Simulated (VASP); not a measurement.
# TiB (F-43m) in VASP: relaxation of cell and atoms with PBE

Aim: the relaxation of cell and atoms of TiB with PBE.

Program: VASP 6.6.1. These are calculated values, not measurements. Logs are shortened: lines on timing, memory, paths and dates and some standing lists are left out, and cuts for length are marked.

### 1 The crystal as given

It takes space group F-43m (No. 216, cubic). The conventional cell has a = 4.202 Å, b = 4.202 Å, c = 4.202 Å, α = 90.00°, β = 90.00°, γ = 90.00°. Around Ti (site symmetry -43m) lie 4 B at 1.82 Å. B (site symmetry -43m) is surrounded by 4 Ti at 1.82 Å.

### 2 Relaxation of cell and atoms, PBE

Input file INCAR:

```
PREC = Accurate
ENCUT = 600
EDIFF = 1E-6
ISMEAR = 0
SIGMA = 0.1
LREAL = F
LASPH = T
NELM = 100
ALGO = Normal
ISIF = 3
LWAVE = F
LCHARG = F
GGA = PE
IBRION = 2
NSW = 100
EDIFFG = -0.05
```

Input file KPOINTS:

```
Automatic mesh
0
Gamma
  8 8 8
```

Input file POSCAR:

```
TiB
1.0
    0.0000000000      2.1010000000      2.1010000000
    2.1010000000      0.0000000000      2.1010000000
    2.1010000000      2.1010000000      0.0000000000
Ti B
1 1
Direct
    0.7500000000      0.7500000000      0.7500000000
    0.0000000000      0.0000000000      0.0000000000
```

Potentials or basis: VASP PAW PBE potentials, release 64 (Ti_sv, B).

Started as:

```console
> cat potpaw_PBE.64/Ti_sv/POTCAR potpaw_PBE.64/B/POTCAR > POTCAR
> mpirun -np 1 vasp_std > vasp.out
```

OUTCAR:

```text
PREC = Accurate
   ENCUT = 600
   EDIFF = 1E-6
   ISMEAR = 0
   LREAL = F
   LASPH = T
   NELM = 100
   ISIF = 3
   GGA = PE
   IBRION = 2
   NSW = 100
   EDIFFG = -0.05

 ion  position               nearest neighbor table
   1  0.750  0.750  0.750-   2 1.82   2 1.82   2 1.82   2 1.82
   2  0.000  0.000  0.000-   1 1.82   1 1.82   1 1.82   1 1.82

  LATTYP: Found a face centered cubic cell.
 ALAT       =     4.2020000000

  Lattice vectors:

 A1 = (   0.0000000000,   2.1010000000,   2.1010000000)
 A2 = (   2.1010000000,   0.0000000000,   2.1010000000)
 A3 = (   2.1010000000,   2.1010000000,   0.0000000000)

Analysis of symmetry for initial positions (statically):
=====================================================================
 Subroutine PRICEL returns:
 Original cell was already a primitive cell.

 Routine SETGRP: Setting up the symmetry group for a
 face centered cubic supercell.

 Subroutine GETGRP returns: Found 24 space group operations
 (whereof 24 operations were pure point group operations)
 out of a pool of 48 trial point group operations.

The static configuration has the point symmetry T_d .

Analysis of symmetry for dynamics (positions and initial velocities):
=====================================================================
 Subroutine PRICEL returns:
 Original cell was already a primitive cell.

 Routine SETGRP: Setting up the symmetry group for a
 face centered cubic supercell.

 Subroutine GETGRP returns: Found 24 space group operations
 (whereof 24 operations were pure point group operations)
 out of a pool of 48 trial point group operations.

The dynamic configuration has the point symmetry T_d .

 Subroutine INISYM returns: Found 24 space group operations
 (whereof 24 operations are pure point group operations),
 and found     1 'primitive' translations

----------------------------------------------------------------------------------------

                                     Primitive cell

  volume of cell :      18.5485

  direct lattice vectors                    reciprocal lattice vectors
     0.000000000  2.101000000  2.101000000    -0.237981913  0.237981913  0.237981913
     2.101000000  0.000000000  2.101000000     0.237981913 -0.237981913  0.237981913
     2.101000000  2.101000000  0.000000000     0.237981913  0.237981913 -0.237981913

  length of vectors
     2.971262695  2.971262695  2.971262695     0.412196765  0.412196765  0.412196765

  position of ions in fractional coordinates (direct lattice)
     0.750000000  0.750000000  0.750000000
     0.000000000  0.000000000  0.000000000

  ion indices of the primitive-cell ions
   primitive index   ion index
                 1           1
                 2           2

----------------------------------------------------------------------------------------

 KPOINTS: Automatic mesh

Automatic generation of k-mesh.
 Grid dimensions read from file:
 generate k-points for:    8    8    8

 Generating k-lattice:

  Cartesian coordinates                     Fractional coordinates (reciprocal lattice)
    -0.029747739  0.029747739  0.029747739     0.125000000  0.000000000  0.000000000
     0.029747739 -0.029747739  0.029747739     0.000000000  0.125000000  0.000000000
     0.029747739  0.029747739 -0.029747739     0.000000000  0.000000000  0.125000000

  Length of vectors
     0.051524596  0.051524596  0.051524596

  Shift w.r.t. Gamma in fractional coordinates (k-lattice)
     0.000000000  0.000000000  0.000000000

 Subroutine IBZKPT returns following result:
 ===========================================

 Found     29 irreducible k-points:

 Following reciprocal coordinates:
            Coordinates               Weight
  0.000000  0.000000  0.000000      1.000000
  0.125000  0.000000  0.000000      8.000000
  0.250000  0.000000  0.000000      8.000000
  0.375000  0.000000  0.000000      8.000000
  0.500000  0.000000  0.000000      4.000000
  0.125000  0.125000  0.000000      6.000000
[... 16 lines left out ...]
  0.500000  0.250000  0.125000     48.000000
 -0.375000  0.250000  0.125000     24.000000
 [... further k-points ...]
   k-points           NKPTS =     29   k-points in BZ     NKDIM =     29   number of bands    NBANDS=     11
   number of dos      NEDOS =    301   number of ions     NIONS =      2
   total plane-waves  NPLWV =  13824
   dimension x,y,z NGX =    24 NGY =   24 NGZ =   24
   dimension x,y,z NGXF=    48 NGYF=   48 NGZF=   48
   ions per type =               1   1
   NGX,Y,Z   is equivalent  to a cutoff of  13.43, 13.43, 13.43 a.u.
   NGXF,Y,Z  is equivalent  to a cutoff of  26.86, 26.86, 26.86 a.u.
 SYSTEM =  unknown system
   PREC   = accura    normal or accurate (medium, high low for compatibility)
   ISTART =      0    job   : 0-new  1-cont  2-samecut
   ICHARG =      2    charge: 1-file 2-atom 10-const
   ISPIN  =      1    spin polarized calculation?
   LNONCOLLINEAR =      F non collinear calculations
   LSORBIT =      F    spin-orbit coupling
   LASPH  =      T    aspherical Exc in radial PAW
   ENCUT  =  600.0 eV  44.10 Ry    6.64 a.u.   5.93  5.93  5.93*2*pi/ulx,y,z
   NELM   =    100;   NELMIN=  2; NELMDL= -5     # of ELM steps
   EDIFF  = 0.1E-05   stopping-criterion for ELM
   LREAL  =      F    real-space projection
   EDIFFG = -.5E-01   stopping-criterion for IOM
   NSW    =    100    number of steps for IOM
   IBRION =      2    ionic relax: 0-MD 1-quasi-New 2-CG
   NFREE  =      1    steps in history (QN), initial steepest desc. (CG)
   ISIF   =      3    stress and relaxation
   ISYM   =      2    0-nonsym 1-usesym 2-fastsym
   POTIM  = 0.5000    time-step for ionic-motion
   TEBEG  =    0.0;   TEEND  =   0.0 temperature during run
   PSTRESS=    0.0 pullay stress
   NELECT =      15.0000    total number of electrons
   NUPDOWN=      -1.0000    fix difference up-down
   EMIN   =  10.00;   EMAX   =-10.00  energy-range for DOS
   EFERMI =   0.00;   METHOD = LEGACY
   ISMEAR =     0;   SIGMA  =   0.10  broadening in eV -4-tet -1-fermi 0-gaus
   EFERMI_NEDOS =   21; number of points for ismear=-14 and -15
   IALGO  =     38    algorithm
   IMIX   =      4    mixing-type and parameters
     AMIX     =   0.40;   BMIX     =  1.00
     AMIX_MAG =   1.60;   BMIX_MAG =  1.00
  volume/ion in A,a.u.               =       9.27        62.59
  Fermi-wavevector in a.u.,A,eV,Ry     =   1.525232  2.882270 31.651671  2.326332
  Thomas-Fermi vector in A             =   2.633430
   LORBIT       =      0    0 simple, 1 ext, 2 COOP (PROOUT), +10 PAW based schemes
   GGA     = PE    functional components
   LHFCALC =     F    Hartree Fock is set to
   AEXX    =    0.0000 exact exchange contribution
   IVDW    =     0    specifies the selected vdW correction
   LEPSILON=     F    determine dielectric tensor
   LRPA    =     F    only Hartree local field effects (RPA)
 conjugate gradient relaxation of ions
 non-spin polarized calculation
 Gauss-broadening in eV      SIGMA  =   0.10
  energy-cutoff  :      600.00
  volume of cell :       18.55
 maximum number of plane-waves:       636
   NGX = 11   NGY = 11   NGZ = 11

--------------------------------------- Ionic step        1  -------------------------------------------

 number of electron      14.9999998 magnetization

 Free energy of the ion-electron system (eV)
  ---------------------------------------------------
  ext. energy  EPLUGINS =         0.00000000
  ---------------------------------------------------
  free energy    TOTEN  =       -10.02737945 eV

  energy without entropy =      -10.01917096  energy(sigma->0) =      -10.02327521

------------------------ aborting loop because EDIFF is reached ----------------------------------------

  FORCE on cell =-STRESS in cart. coord.  units (eV):
  Direction    XX          YY          ZZ          XY          YZ          ZX
  --------------------------------------------------------------------------------------
  -------------------------------------------------------------------------------------
  Total       13.8317250     13.8317250     13.8317250      0.0000000      0.0000000      0.0000000
  in kB     1194.7547748   1194.7547748   1194.7547748      0.0000000      0.0000000      0.0000000
  external PRESSURE =    1194.7547748 kB  Pullay stress =       0.0000000 kB
[... 21 lines left out ...]
  energy  without entropy=      -10.0191709601  energy(sigma->0) =      -10.02327521

--------------------------------------- Ionic step        2  -------------------------------------------

 number of electron      15.0000003 magnetization

 E-fermi :   2.1708     XC(G=0):  -8.9396

 val. band max:        2.1691308261   @ k =  -0.3750   0.2500   0.0000
 cond. band min:       2.1992918021   @ k =   0.5000   0.2500   0.0000
 fundamental gap:      0.0301609760
 Fermi energy:         2.1707872512

 k-point     1 :       0.0000    0.0000    0.0000
  band No.  band energies     occupation
      1     -54.8558      2.00000
      2     -31.0758      2.00000
      3     -31.0758      2.00000
      4     -31.0758      2.00000
      5      -4.4651      2.00000
      6       1.5731      2.00000
      7       1.5731      2.00000
      8       1.5731      2.00000
      9       3.6191      0.00000
     10       3.6191      0.00000
     11       7.8623      0.00000
[... 391 lines left out ...]
  energy  without entropy=      -13.0946304020  energy(sigma->0) =      -13.10050439

--------------------------------------- Ionic step        4  -------------------------------------------

 number of electron      15.0000005 magnetization

 Free energy of the ion-electron system (eV)
  ---------------------------------------------------
  ext. energy  EPLUGINS =         0.00000000
  ---------------------------------------------------
  free energy    TOTEN  =       -13.10675158 eV

  energy without entropy =      -13.09505436  energy(sigma->0) =      -13.10090297

 E-fermi :   4.6139     XC(G=0): -10.4527

 val. band max:        4.5856206961   @ k =  -0.3750   0.2500   0.1250
 cond. band min:       4.6170764509   @ k =  -0.3750   0.2500   0.0000
 fundamental gap:      0.0314557547
 Fermi energy:         4.6139038205

 k-point     1 :       0.0000    0.0000    0.0000
  band No.  band energies     occupation
      1     -51.5073      2.00000
      2     -27.7246      2.00000
      3     -27.7246      2.00000
      4     -27.7246      2.00000
      5      -3.0856      2.00000
      6       3.6642      2.00000
      7       3.6642      2.00000
      8       3.6642      2.00000
      9       6.8098      0.00000
     10       6.8098      0.00000
     11      12.7945      0.00000
[... 351 lines left out ...]
  FREE ENERGIE OF THE ION-ELECTRON SYSTEM (eV)
  ---------------------------------------------------
  free  energy   TOTEN  =       -13.1067515850 eV

  energy  without entropy=      -13.0950543576  energy(sigma->0) =      -13.10090297

 reached required accuracy - stopping structural energy minimisation
```

Wall time 14 s (1 thread of Intel Xeon 6975P-C (Granite Rapids), shared host); peak memory 0.14 GiB.

What came out:

```
Free energy                            : -13.1068 eV
Relaxed volume                         : 15.18 Å³/atom
Relaxed cell                           : a = 3.501 Å, b = 3.501 Å, c = 3.501 Å, α = 60.00°, β = 60.00°, γ = 60.00°
Space group after relaxing (to 0.05 Å) : F-43m (No. 216)
Energy gained by relaxing              : 1539.7 meV/atom
Ionic steps                            : 4
Pressure after relaxing                : 0.2 GPa
Band gap on the k mesh                 : none (metal or under the smearing width)
```

The path:
```
step  energy change (eV)  largest force (eV/Å)  pressure (GPa)  volume (Å³)
   1              0.0000                0.0000          119.48        18.55
   2             -2.0016                0.0000          -18.93        44.00
   3             -3.0790                0.0000           -0.67        30.64
   4             -3.0794                0.0000            0.25        30.36
```

Final structure:
```
Ti B
1.0
     0.00000    2.47591    2.47591
     2.47591    0.00000    2.47591
     2.47591    2.47591    0.00000
Ti B
1 1
Direct
  0.75000 0.75000 0.75000
  0.00000 0.00000 0.00000
```

Caveat: the volume moved by over 15 % at a fixed basis, so the end points are rough; the volume moved by +64 % from the deposited cell, more than functionals usually miss; the relaxation stopped at a loose force limit of 0.05 eV/Å, so its end isn't a converged minimum. PBE usually gives volumes a little too large and moduli too small.
